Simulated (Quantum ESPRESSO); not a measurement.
# ZrSe2 (P-3m1) in Quantum ESPRESSO: notebook, part 4 of 4

Quantum ESPRESSO 7.5.

**5. Phonons and Raman activities, LDA**

Input file pw.in:

```
&CONTROL
  calculation = 'scf'
  prefix = 'pwscf'
  outdir = './tmp'
  pseudo_dir = './pseudo'
  tprnfor = .true.
  tstress = .true.
  disk_io = 'low'
/
&SYSTEM
  ibrav = 0
  nat = 3
  ntyp = 2
  ecutwfc = 36
  ecutrho = 216
  nbnd = 19
  occupations = 'smearing'
  smearing = 'fd'
  degauss = 0.00367493
/
&ELECTRONS
  conv_thr = 6d-10
  electron_maxstep = 120
  mixing_beta = 0.5
/
ATOMIC_SPECIES
Zr    91.2240 Zr.LDA_PW-JTH.UPF
Se    78.9710 Se.LDA_PW-JTH.UPF
CELL_PARAMETERS angstrom
   3.7980000000    0.0000000000    0.0000000000
  -1.8990000000    3.2891644836    0.0000000000
   0.0000000000    0.0000000000    6.1920000000
ATOMIC_POSITIONS crystal
Zr     0.0000000000    0.0000000000    0.0000000000
Se     0.6666666667    0.3333333333    0.7500000000
Se     0.3333333333    0.6666666667    0.2500000000
K_POINTS automatic
4 4 2 0 0 1
```

Input file relax.in:

```
&CONTROL
  calculation = 'vc-relax'
  prefix = 'pwscf'
  outdir = './tmp'
  pseudo_dir = './pseudo'
  tprnfor = .true.
  tstress = .true.
  disk_io = 'low'
  nstep = 40
  forc_conv_thr = 0.0001
  etot_conv_thr = 1d-06
/
&SYSTEM
  ibrav = 0
  nat = 3
  ntyp = 2
  ecutwfc = 36
  ecutrho = 216
  nbnd = 19
  occupations = 'smearing'
  smearing = 'fd'
  degauss = 0.00367493
/
&ELECTRONS
  conv_thr = 6d-10
  electron_maxstep = 120
  mixing_beta = 0.5
/
&IONS
  ion_dynamics = 'bfgs'
/
&CELL
  cell_dynamics = 'bfgs'
  press = 0
  press_conv_thr = 0.2
/
ATOMIC_SPECIES
Zr    91.2240 Zr.LDA_PW-JTH.UPF
Se    78.9710 Se.LDA_PW-JTH.UPF
CELL_PARAMETERS angstrom
   3.7980000000    0.0000000000    0.0000000000
  -1.8990000000    3.2891644836    0.0000000000
   0.0000000000    0.0000000000    6.1920000000
ATOMIC_POSITIONS crystal
Zr     0.0000000000    0.0000000000    0.0000000000
Se     0.6666666667    0.3333333333    0.7500000000
Se     0.3333333333    0.6666666667    0.2500000000
K_POINTS automatic
4 4 2 0 0 1
```

Input file scf2.in:

```
&CONTROL
  calculation = 'scf'
  prefix = 'pwscf'
  outdir = './tmp'
  pseudo_dir = './pseudo'
  tprnfor = .true.
  tstress = .true.
  disk_io = 'low'
/
&SYSTEM
  ibrav = 0
  nat = 3
  ntyp = 2
  ecutwfc = 36
  ecutrho = 216
  nbnd = 19
  occupations = 'fixed'
/
&ELECTRONS
  conv_thr = 1d-13
  electron_maxstep = 120
  mixing_beta = 0.5
  startingpot = 'file'
  startingwfc = 'file'
/
ATOMIC_SPECIES
Zr    91.2240 Zr.LDA_PW-JTH.UPF
Se    78.9710 Se.LDA_PW-JTH.UPF
CELL_PARAMETERS angstrom
   3.7212861126    0.0000000000    0.0000000000
  -1.8606430563    3.2227283083    0.0000000000
   0.0000000000    0.0000000000    5.9258580856
ATOMIC_POSITIONS crystal
Zr     0.0000000000    0.0000000000    0.0000000000
Se     0.6666666667    0.3333333333    0.7356161905
Se     0.3333333333    0.6666666667    0.2643838095
K_POINTS automatic
4 4 2 0 0 1
```

Input file ph.in:

```
raman of ZrSe2
&INPUTPH
  prefix = 'pwscf'
  outdir = './tmp'
  tr2_ph = 1d-16
  fildyn = 'dyn'
  niter_ph = 60
  alpha_mix(1) = 0.7
  epsil = .true.
/
0.0000000000 0.0000000000 0.0000000000
```

Input file dynmat.in:

```
&INPUT
  fildyn = 'dyn'
  asr = 'crystal'
  lperm = .true.
  filout = 'dynmat.disp'
  fileig = 'dynmat.eig'
/
```

Input file dynmat_lo.in:

```
&INPUT
  fildyn = 'dyn'
  asr = 'crystal'
  filout = 'dynmat_lo.disp'
  fileig = 'dynmat_lo.eig'
  q(1) = 0
  q(2) = 0
  q(3) = 1
/
```

Input file scf_1x+.in:

```
&CONTROL
  calculation = 'scf'
  prefix = 'pwscf'
  outdir = './tmp'
  pseudo_dir = './pseudo'
  tprnfor = .true.
  disk_io = 'low'
/
&SYSTEM
  ibrav = 0
  nat = 3
  ntyp = 2
  ecutwfc = 36
  ecutrho = 216
  nbnd = 19
  occupations = 'fixed'
/
&ELECTRONS
  conv_thr = 1d-12
  electron_maxstep = 120
  mixing_beta = 0.5
/
ATOMIC_SPECIES
Zr    91.2240 Zr.LDA_PW-JTH.UPF
Se    78.9710 Se.LDA_PW-JTH.UPF
CELL_PARAMETERS angstrom
   3.7212861126    0.0000000000    0.0000000000
  -1.8606430563    3.2227283083    0.0000000000
   0.0000000000    0.0000000000    5.9258580856
ATOMIC_POSITIONS crystal
Zr     0.0040308645    0.0000000000    0.0000000000
Se     0.6666666667    0.3333333333    0.7356161905
Se     0.3333333333    0.6666666667    0.2643838095
K_POINTS automatic
4 4 2 0 0 1
```

Input file eps_1x+.in:

```
dielectric tensor, atom 1 moved
&INPUTPH
  prefix = 'pwscf'
  outdir = './tmp'
  tr2_ph = 1d-15
  epsil = .true.
  trans = .false.
  zeu = .false.
/
0.0 0.0 0.0
```

Input file scf_1x-.in:

```
&CONTROL
  calculation = 'scf'
  prefix = 'pwscf'
  outdir = './tmp'
  pseudo_dir = './pseudo'
  tprnfor = .true.
  disk_io = 'low'
/
&SYSTEM
  ibrav = 0
  nat = 3
  ntyp = 2
  ecutwfc = 36
  ecutrho = 216
  nbnd = 19
  occupations = 'fixed'
/
&ELECTRONS
  conv_thr = 1d-12
  electron_maxstep = 120
  mixing_beta = 0.5
/
ATOMIC_SPECIES
Zr    91.2240 Zr.LDA_PW-JTH.UPF
Se    78.9710 Se.LDA_PW-JTH.UPF
CELL_PARAMETERS angstrom
   3.7212861126    0.0000000000    0.0000000000
  -1.8606430563    3.2227283083    0.0000000000
   0.0000000000    0.0000000000    5.9258580856
ATOMIC_POSITIONS crystal
Zr    -0.0040308645    0.0000000000    0.0000000000
Se     0.6666666667    0.3333333333    0.7356161905
Se     0.3333333333    0.6666666667    0.2643838095
K_POINTS automatic
4 4 2 0 0 1
```

Input file eps_1x-.in:

```
dielectric tensor, atom 1 moved
&INPUTPH
  prefix = 'pwscf'
  outdir = './tmp'
  tr2_ph = 1d-15
  epsil = .true.
  trans = .false.
  zeu = .false.
/
0.0 0.0 0.0
```

Potentials or basis: JTH 2.0 LDA.

Run with:

```console
> OMP_NUM_THREADS=1 pw.x -in pw.in > pw.out
> OMP_NUM_THREADS=1 pw.x -in relax.in > relax.out
> OMP_NUM_THREADS=1 pw.x -in scf2.in > scf2.out
> OMP_NUM_THREADS=1 ph.x -in ph.in > ph.out
> OMP_NUM_THREADS=1 dynmat.x -in dynmat.in > dynmat.out
> OMP_NUM_THREADS=1 dynmat.x -in dynmat_lo.in > dynmat_lo.out
> OMP_NUM_THREADS=1 pw.x -in scf_1x+.in > scf_1x+.out
> OMP_NUM_THREADS=1 ph.x -in eps_1x+.in > eps_1x+.out
> OMP_NUM_THREADS=1 pw.x -in scf_1x-.in > scf_1x-.out
> OMP_NUM_THREADS=1 ph.x -in eps_1x-.in > eps_1x-.out
> OMP_NUM_THREADS=1 pw.x -in scf_1y+.in > scf_1y+.out
> OMP_NUM_THREADS=1 ph.x -in eps_1y+.in > eps_1y+.out
> OMP_NUM_THREADS=1 pw.x -in scf_1y-.in > scf_1y-.out
> OMP_NUM_THREADS=1 ph.x -in eps_1y-.in > eps_1y-.out
> OMP_NUM_THREADS=1 pw.x -in scf_1z+.in > scf_1z+.out
> OMP_NUM_THREADS=1 ph.x -in eps_1z+.in > eps_1z+.out
> OMP_NUM_THREADS=1 pw.x -in scf_1z-.in > scf_1z-.out
> OMP_NUM_THREADS=1 ph.x -in eps_1z-.in > eps_1z-.out
> OMP_NUM_THREADS=1 pw.x -in scf_2x+.in > scf_2x+.out
> OMP_NUM_THREADS=1 ph.x -in eps_2x+.in > eps_2x+.out
> OMP_NUM_THREADS=1 pw.x -in scf_2x-.in > scf_2x-.out
> OMP_NUM_THREADS=1 ph.x -in eps_2x-.in > eps_2x-.out
> OMP_NUM_THREADS=1 pw.x -in scf_2y+.in > scf_2y+.out
> OMP_NUM_THREADS=1 ph.x -in eps_2y+.in > eps_2y+.out
> OMP_NUM_THREADS=1 pw.x -in scf_2y-.in > scf_2y-.out
> OMP_NUM_THREADS=1 ph.x -in eps_2y-.in > eps_2y-.out
> OMP_NUM_THREADS=1 pw.x -in scf_2z+.in > scf_2z+.out
> OMP_NUM_THREADS=1 ph.x -in eps_2z+.in > eps_2z+.out
> OMP_NUM_THREADS=1 pw.x -in scf_2z-.in > scf_2z-.out
> OMP_NUM_THREADS=1 ph.x -in eps_2z-.in > eps_2z-.out
```

pw.out:

```text
This program is part of the open-source Quantum ESPRESSO suite
     for quantum simulation of materials; please cite
         "P. Giannozzi et al., J. Phys.:Condens. Matter 21 395502 (2009);
         "P. Giannozzi et al., J. Phys.:Condens. Matter 29 465901 (2017);
         "P. Giannozzi et al., J. Chem. Phys. 152 154105 (2020);
     in publications or presentations arising from this work. More details at

     file Zr.LDA_PW-JTH.UPF: wavefunction(s)  5S 5P 4D 0D renormalized
     file Se.LDA_PW-JTH.UPF: wavefunction(s)  0S 4P 0P renormalized
     Message from routine setup:
     using ibrav=0 with symmetry is DISCOURAGED, use correct ibrav instead

     G-vector sticks info
     --------------------
     sticks:   dense  smooth     PW     G-vecs:    dense   smooth      PW
     Sum         769     511    151                27991    15375    2491

     Using Slab Decomposition

     bravais-lattice index     =            0
[... 205 lines left out ...]
     4.4088   4.4641   5.6996   5.8553   7.6805   8.9668   9.1097  11.0959
    11.5405  13.4857  14.6184

     the Fermi energy is     7.0517 ev

!    total energy              =    -665.35938515 Ry
     total all-electron energy =      -665.359385 Ry
     estimated scf accuracy    <          7.7E-11 Ry
     smearing contrib. (-TS)   =      -0.00007513 Ry
     internal energy E=F+TS    =    -665.35931002 Ry

     The total energy is F=E-TS. E is the sum of the following terms:
     one-electron contribution =     -46.02875791 Ry
     hartree contribution      =      34.35335221 Ry
     xc contribution           =     -36.94648802 Ry
     ewald contribution        =     -93.03994641 Ry
     one-center paw contrib.   =    -523.69746988 Ry

     convergence has been achieved in  10 iterations

     negative rho (up, down):  9.452E-04 0.000E+00

     Forces acting on atoms (cartesian axes, Ry/au):

     atom    1 type  1   force =     0.00000000    0.00000000    0.00000000
     atom    2 type  2   force =    -0.00000000   -0.00000000    0.00401879
     atom    3 type  2   force =     0.00000000    0.00000000   -0.00401879

     Total force =     0.005683     Total SCF correction =     0.000001

     Computing stress (Cartesian axis) and pressure

     negative rho (up, down):  9.452E-04 0.000E+00
          total   stress  (Ry/bohr**3)                   (kbar)     P=      -28.38
  -0.00021573  -0.00000000   0.00000000          -31.73       -0.00        0.00
  -0.00000000  -0.00021573   0.00000000           -0.00      -31.73        0.00
   0.00000000   0.00000000  -0.00014739            0.00        0.00      -21.68

=------------------------------------------------------------------------------=
   JOB DONE.
=------------------------------------------------------------------------------=
```

relax.out:

```text
This program is part of the open-source Quantum ESPRESSO suite
     for quantum simulation of materials; please cite
         "P. Giannozzi et al., J. Phys.:Condens. Matter 21 395502 (2009);
         "P. Giannozzi et al., J. Phys.:Condens. Matter 29 465901 (2017);
         "P. Giannozzi et al., J. Chem. Phys. 152 154105 (2020);
[... 450 lines left out ...]
   0.00000000   0.00000106   0.00000000            0.00        0.16        0.00
   0.00000000   0.00000000   0.00000171            0.00        0.00        0.25

=------------------------------------------------------------------------------=
   JOB DONE.
=------------------------------------------------------------------------------=
```

It took 38 min on 1 thread of Arm Neoverse N1, shared host; peak memory 0.14 GiB.

What came out:

- Free energy: -9052.7231 eV
- Relaxed volume: 23.69 Å³/atom
- Relaxed cell: a = 3.721 Å, b = 3.721 Å, c = 5.926 Å, α = 90.00°, β = 90.00°, γ = 120.00°
- Space group after relaxing (to 0.05 Å): P-3m1 (No. 164)
- Pressure after relaxing: 0.0 GPa
- Largest force after relaxing: 0.007 eV/Å
- Highest phonon frequency at Γ, LO-TO splitting left out: 247 cm⁻¹
- Most unstable mode: 78i cm⁻¹

Forces in eV/Å, atoms in the order of the input:
```
Zr   0.000  0.000  0.000
Se   0.000  0.000  0.007
Se   0.000  0.000 -0.007
```

Stress tensor (GPa, compression positive):
```
 0.07  0.00  0.00
 0.00  0.07  0.00
 0.00  0.00 -0.05
```

Final structure:
```
Zr Se
1.0
     3.72129    0.00000    0.00000
    -1.86064    3.22273    0.00000
     0.00000    0.00000    5.92586
Zr Se
1 2
Direct
  0.00000 0.00000 0.00000
  0.66667 0.33333 0.73562
  0.33333 0.66667 0.26438
```

Levels at points of the mesh, in eV from the valence-band top:
```csv
k point,band 10,band 11,band 12,band 13,band 14,band 15
"(0.00, 0.00, 0.25)",-0.98,0.00,0.00,1.06,1.06,1.85
```

Phonon frequencies in cm⁻¹ (negative: imaginary):
```tsv
q point	frequencies
(0.000, 0.000, 0.000)	-78 -78 1 1 1 147 147 195 247
```

Optical modes at Γ, degenerate ones joined, polar ones without the macroscopic field:
| cm⁻¹ | components | symmetry | active in |
| --- | --- | --- | --- |
| 78i | 2 | Eu | IR |
| 147 | 2 | Eg | Raman |
| 195 | 1 | A1g | Raman |
| 247 | 1 | A2u | IR |

Caveat: the k mesh is coarse (spacing up to 0.51 Å⁻¹), so the values aren't converged; some modes are imaginary; the cutoff is low for these files, which shifts pressure and relaxed volume; the layers were relaxed without a dispersion term, so their spacing and the soft interlayer modes are unreliable; the shifted mesh misses Γ, where the gap is smaller or closed, so treating the crystal as an insulator may be wrong and the dielectric response too small; the gap on the mesh is small and may close between mesh points, in which case fixed occupations spoil the response.

**6. Overview**

| task | cell | k mesh | q mesh | k mesh for the Wannier functions | mesh quality | pressure (GPa) | largest force (eV/Å) |
| --- | --- | --- | --- | --- | --- | --- | --- |
| phonons | relaxed | 8 × 8 × 4, shifted | - | - | not flagged | 0.1 | 0.02 |
| phonon dispersion | relaxed | 4 × 4 × 4, shifted | 2 × 2 × 2 | - | coarse | 0.1 | 0.04 |
| Wannier functions | as given | 8 × 8 × 5 | - | 5 × 5 × 3 | not flagged | -3.2 | 0.08 |
| phonons and Raman activities | relaxed | 4 × 4 × 2, shifted | - | - | coarse | 0.0 | 0.01 |

Alike in all rows: level LDA; potentials or basis JTH 2.0 LDA; no spin polarisation; cutoff (eV) 490; smearing fermi-dirac 0.05 eV.

Caveats: some runs use coarse meshes; the cutoff is low for these files, which shifts pressure and relaxed volume; the layers were relaxed without a dispersion term, so their spacing and the soft interlayer modes are unreliable (some runs); the shifted mesh misses Γ, where the gap is smaller or closed, so treating the crystal as an insulator may be wrong and the dielectric response too small (some runs); the gap on the mesh is small and may close between mesh points, in which case fixed occupations spoil the response (some runs); some modes are imaginary (some runs); the atoms weren't relaxed first, which shifts the frequencies (some runs).

Total energies depend on the potentials used, so only differences within one code and one set of settings carry meaning.

**7. How close it comes**

Step 4. Measured gap of ZrSe2: 1.2 eV (indirect; quoted in “Stress-Tuned Optical Transitions in Layered 1T-MX2 (M= Hf, Zr, Sn; X= S, Se) Crystals”, 2022, arxiv:2210.12074). This calculation gives 0.29 eV (-0.91 eV). Spin-orbit coupling on Se, Zr is left out. The value is that of LDA, without temperature or zero-point motion. Semilocal functionals fall short of measured gaps as a rule.
